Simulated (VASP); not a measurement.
Runs of VASP 6.6.1 on MgO2. Symmetry: Pa-3, No. 205, cubic system. The conventional cell has a = 4.829 Å, b = 4.829 Å, c = 4.829 Å, α = 90.00°, β = 90.00°, γ = 90.00°. Mg (site symmetry -3) has 6 O at 2.07 Å as nearest neighbours. O (site symmetry 3) is surrounded by 1 O at 1.50 Å. The cell is a database's computed one.

```tsv
task	level	cell	cutoff (eV)	gap on the mesh (eV)	pressure (GPa)	relaxed volume (Å³/atom)	largest force (eV/Å)
band structure	AM05	as given	520	(a)	1.1	-	0.33
band structure	BLYP	as given	520	4.06	9.0	-	0.55
relaxation of cell and atoms	AM05	relaxed	600	3.97	0.0	(b)	-
band structure	PW91	as given	520	3.96	-	-	-
relaxation of cell and atoms	revPBE	relaxed	600	3.79	0.1	9.99	-
```

Alike in all rows: potentials or basis VASP PAW PBE potentials, release 64 (Mg, O); no spin polarisation; k mesh 6 × 6 × 6; smearing fermi-dirac 0.05 eV.

Estimate the missing entries.

(a) 3.88; (b) 9.48.

Caveats: the PAW data sets were made with another functional, which shifts forces and pressure a little.

A k mesh can miss the band edges.

Runs at the PBE level aren't shown here.

Wall times with 12 atoms in the input: BLYP band structure, 6.7 min; AM05 band structure, 7.6 min; PW91 band structure, 7.7 min; revPBE cell relaxation, 11 min; AM05 cell relaxation, 14 min. They ran on one MPI rank of AMD EPYC 7R43 (Zen 3). Each time covers all that its run computed. The hosts were shared, so the times are rough.
